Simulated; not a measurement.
A crystal relaxed with r2SCAN in a plane-wave code has space group R-3m:H (No. 166) and a = 4.044 Å, c = 21.940 Å.

```tsv
atom	site	x	y	z
K	3a	0.0000	0.0000	0.0000
Xx	3b	0.6667	0.3333	0.8333
S	6c	0.3333	0.6667	0.9010
```

With r2SCAN the valence top lies at Γ and the conduction bottom at F, 2.75 eV higher; the smallest vertical gap, at F, is 3.45 eV. With PBE the valence top lies at Γ and the conduction bottom at F, 2.34 eV higher; the smallest vertical gap, at F, is 3.03 eV. Meshes: r2SCAN 8×8×8, PBE 8×8×8. r2SCAN's ε∞ is 4.8 along x and y, 3.7 along z.

Task: Which element is Xx?
A. Y
B. Sc
C. Lu
D. La

Result: A. Xx is Y: KYS2 (from a published structure). Around K lie 6 S at 3.19 Å; around Y lie 6 S at 2.77 Å; around S lie 3 Y at 2.77 Å and 3 K at 3.19 Å.

No spin polarisation; the structure comes from an open crystallographic database, the properties from the calculation.

Run times: 6 timed runs behind this (inputs of 4 atoms) took 2.3 s to 5.1 min of wall time each (median 5.4 s), on 2 threads (processor not recorded). For example: PBE band structure, 3 s; r2SCAN relaxation, 12 s. Each time covers all that its run computed. The program was a development build.
